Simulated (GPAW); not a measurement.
# AlCo3C in GPAW: convergence with bands over the usual count

Input of the first run (bands over the usual count 0.72); the others differ in this setting and in those tied to it:

The input run.py:

```python
from ase import Atoms
from ase.dft.bandgap import bandgap
from ase.io import write
from ase.units import GPa
from gpaw import GPAW, PW, setup_paths

setup_paths.insert(0, '.')

atoms = Atoms(['Co', 'Co', 'Co', 'Al', 'C'],
              cell=[[3.722911, 0.0, 0.0],
                    [0.0, 3.722911, 0.0],
                    [0.0, 0.0, 3.722911]],
              scaled_positions=[[0.5, 0.5, 0.0],
                                [0.5, 0.0, 0.5],
                                [0.0, 0.5, 0.5],
                                [0.0, 0.0, 0.0],
                                [0.5, 0.5, 0.5]],
              pbc=True)
atoms.set_initial_magnetic_moments([2.0, 2.0, 2.0, 0.0, 0.0])

calc = GPAW(mode=PW(800),
            xc='PBEsol',
            kpts={'size': (6, 6, 6), 'gamma': True},
            occupations={'name': 'fermi-dirac', 'width': 0.05},
            nbands=26,
            convergence={'density': 1e-05, 'energy': 1e-05},
            maxiter=100,
            txt='gpaw.txt')
atoms.calc = calc
energy = atoms.get_potential_energy()
forces = atoms.get_forces()
stress = atoms.get_stress()
calc.write('gs.gpw')
write('result.traj', atoms)
print(f'Energy: {energy:.6f} eV')
print('Forces (eV/A):')
print(forces.round(4))
print('Stress (GPa):', (stress / GPa).round(3))
print('Moments:', calc.get_magnetic_moments().round(3))
print('Fermi level:', round(calc.get_fermi_level(), 4), 'eV')
print(f'Gap: {bandgap(calc)[0]:.4f} eV, direct: {bandgap(calc, direct=True)[0]:.4f} eV')
```

Potentials or basis: PAW data sets generated in the run's folder for this functional, pw.

Run with:

```bash
$ gpaw-setup -f PBEsol Al C Co
$ OMP_NUM_THREADS=1 python run.py
```

The cell comes from a database or a generator and needn't be the stable form of this composition.

Hardware: 1 thread of Arm Neoverse V1, on a shared host.

```csv
bands over the usual count,"energy less the tightest run, at zero smearing (meV/atom)",SCF cycles,CPU time (s),peak memory (GiB)
0.72,0.00,17,81,0.23
0.8,0.00,18,92,0.23
0.9,0.00,18,110,0.24
1,0.00,17,110,0.24
1.3,0.00,18,150,0.26
1.7,0.00,18,200,0.29
2.5,0.00,19,330,0.33
```

Against the tightest run, the energy stays within 1 meV/atom from 0.72 on. The tightest run that finished is the yardstick and may itself not be fully converged.

Caveat, for the tightest run too: the starting moments collapsed, and a magnetic state may lie lower.
